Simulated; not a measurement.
# TaCuN2 under changes of volume

One of the cells (12.377 Å³/atom); the others are scaled copies at fixed shape and fractional positions:

```xyz
4
Lattice="1.5680 0.9053 5.8127 -1.5680 0.9053 5.8127 0.0000 -1.8106 5.8127" Properties=species:S:1:pos:R:3 pbc="T T T"
Ta    0.0000    0.0000    8.7190
Cu    0.0000    0.0000    0.0000
N     0.0000    0.0000   15.3629
N     0.0000    0.0000    2.0751
```

```yaml
Program: an electronic-structure code
Functional: r2SCAN
Potentials_or_basis: all-electron LAPW, scalar-relativistic
Cutoff: 415 eV (chosen from the basis error)
Basis_error_allowed: 0.002 eV/atom
k_mesh: 10 × 10 × 10
Occupations: fermi-dirac, width 0.05 eV
Spin: no spin polarisation
```

```tsv
volume (Å³/atom)	energy over the lowest point (meV/atom)	pressure (GPa)	gap on the mesh (eV)	largest force (eV/Å)
11.634	?	?	?	?
11.881	142.63	33.2	1.31	7.634
12.129	96.48	26.7	1.32	7.150
12.377	59.98	20.7	1.32	6.693
12.624	32.25	15.3	1.32	6.262
12.872	12.50	10.4	1.32	5.854
13.119	0.00	5.9	1.33	5.468
```

Question: What does the run at 11.634 Å³/atom give?

Answer: Energy over the lowest point 199.41 meV/atom; pressure 40.4 GPa; gap on the mesh 1.31 eV; largest force 8.147 eV/Å.

Worked out: A Birch-Murnaghan fit of order 3 (a polynomial in V^(-2/3)) to the other rows has its minimum at 13.48 Å³/atom, just outside them, with B0 = V·E''(V) = 205 GPa and B' = 3.9 at fixed shape and positions, which overstates the stiffness. It gives 199.07 meV/atom at 11.634 Å³/atom, against the run's 199.41, and -dE/dV = 40.2 GPa, against 40.4. A straight line through the other rows of the gap, of slope 0.144 eV per unit of ln V, extrapolates to 1.31 eV, against the run's 1.31.

Energies are extrapolated to zero smearing.

Caveats: spin-orbit coupling is left out, which moves the levels of the heavy elements; forces of over 1 eV/Å show positions far from the minimum, so gaps and moduli don't describe the material at rest.

A mesh can miss the band edges.

Cost: 7 timed runs behind this (r2SCAN single point; inputs of 4 atoms) needed 53 to 61 s of wall time each (median 56 s), on 2 threads of Intel Xeon Platinum 8488C (Sapphire Rapids). Launch command: `dft run input.yaml --threads 2 --pin off --max-ram 6144MiB --backend cpu --events-out ev --progress --plain --runs-dir out`. The hosts were shared with other jobs. The program was a development build.
